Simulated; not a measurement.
## Relaxing GaSb

The calculation used DFT r2SCAN, scalar-relativistic, plane waves, PAW.

The start is a database structure of GaSb, space group P6_3mc (No. 186).

The final relaxation ran on this input, with the default PAW datasets:

```yaml
crystal:
  lattice:
    - [4.3205190237, 0.0, 0.0]
    - [-2.1602595118, 3.741679232, 0.0]
    - [0.0, 0.0, 7.13296547]
  atoms:
    - { symbol: Ga, position: [0.66666667, 0.33333333, 0.50068308] }
    - { symbol: Ga, position: [0.33333333, 0.66666667, 0.00068308] }
    - { symbol: Sb, position: [0.66666667, 0.33333333, 0.87421692] }
    - { symbol: Sb, position: [0.33333333, 0.66666667, 0.37421692] }
basis:
  ecutwfc: 500
kpoints:
  mp_grid: { grid: [12, 12, 6] }
hamiltonian:
  xc: r2scan
scf:
  occupations: { method: gaussian, width: 0.02 }
output:
  forces: true
  stress: true
  eigenvalues: true
relax:
  adjacent_minimum: "off"
  f_tol: 0.01
  max_steps: 80
  cell: { stress_tol: 0.05 }
```

Launched as:

```bash
dft run input.yaml --threads 1 --pin off --max-ram 3072MiB --backend cpu --events-out ev --progress --plain --runs-dir out
```

It took 4.9 min on 1 thread of Arm Neoverse V2, on a shared host, peak memory 0.71 GiB.

The program printed at the end:

```
SCF converged after 5 iterations
Free energy (F): -20579.681580 eV
Harris-Foulkes:  -20579.681580 eV  (|F-HF|=7.28e-12)
Internal energy: -20579.681580 eV  (E = F + TS)
E sigma→0 (E₀):  -20579.681580 eV
Fermi energy:    7.744489 eV
--- Per-component energies (eV) ---
  E_band       = -563.374295
  E_kinetic    = 642.793786
  E_local      = -7865.069074  (includes V_loc(G=0)·N_el)
  E_nonlocal   = 1580.579753
  E_hartree    = 3624.013017
  E_xc         = -378.432482
  E_vxc        = -323.206837  (∫ρ·V_xc dr)
  E_paw        = -13213.186850  (= ΣΔE_a)
  E_vpaw       = -1866.610461  (= ΣTr[D̂ρ^β])
  E_aug_tail   = -0.000084  (compensation charges beyond the density's cutoff)
  E_vtau       = 20.112503  (kinetic-family band-sum trace: ∫τ·v_τ [+ j·A + Jᵃ·Aᵃ] dr)
  E_ewald      = -4970.085581
  E_core_change = -0.294066  (= ΣΔE_core)
  E_smearing   =  0.000000  (= −TS)
  E_closure    = 0.000000  (closes the sum)
  Σ components = -20579.681580   (vs F -20579.681580, Δ=0.00e0)
--- Forces (eV/Å), atoms counted from 1 ---
  atom   1  Ga     0.00000000     0.00000000     0.00007632
  atom   2  Ga     0.00000000     0.00000000     0.00007632
  atom   3  Sb     0.00000000     0.00000000    -0.00007625
  atom   4  Sb     0.00000000     0.00000000    -0.00007625
  max |Σ_I F_I| component: 1.45e-7 eV/Å
--- Stress (GPa, compression-positive) ---
        0.000441       0.000000       0.000000
        0.000000       0.000441       0.000000
        0.000000       0.000000      -0.000602
  P = ⅓ Tr σ = 0.0001 GPa (0.001 kbar)
--- Relaxed structure (3 steps of the walk, 2 accepted, 1 SCFs on fresh bases) ---
  F+E_penalty+E_count = -20579.68157960 eV   max|allowed force component| = 7.628e-5 eV/Å   (the final SCF, on the basis selected at the relaxed cell)
  cell:  # Å, volume = 115.2676 Å³
    - [4.320710, 0.000000, 0.000000]
    - [-2.160355, 3.741845, 0.000000]
    - [0.000000, 0.000000, 7.129619]
  atoms:
    - { symbol: Ga, position: [0.666667, 0.333333, 0.500527] }
    - { symbol: Ga, position: [0.333333, 0.666667, 0.000527] }
    - { symbol: Sb, position: [0.666667, 0.333333, 0.874373] }
    - { symbol: Sb, position: [0.333333, 0.666667, 0.374373] }
```

Total energies depend on the potentials used, so only differences within one code and one set of settings carry meaning.

The result has space group P6_3mc (No. 186). Ga has 4 Sb at 2.65–2.67 Å; around Sb lie 4 Ga at 2.65–2.67 Å.

Against the elements it lies at -0.224 eV/atom. Energies over the elements count from the elements' standard structures at the same level, with no empirical corrections.

Spin–orbit coupling is left out.

Symmetry constrained the relaxation, so the result can be a saddle point.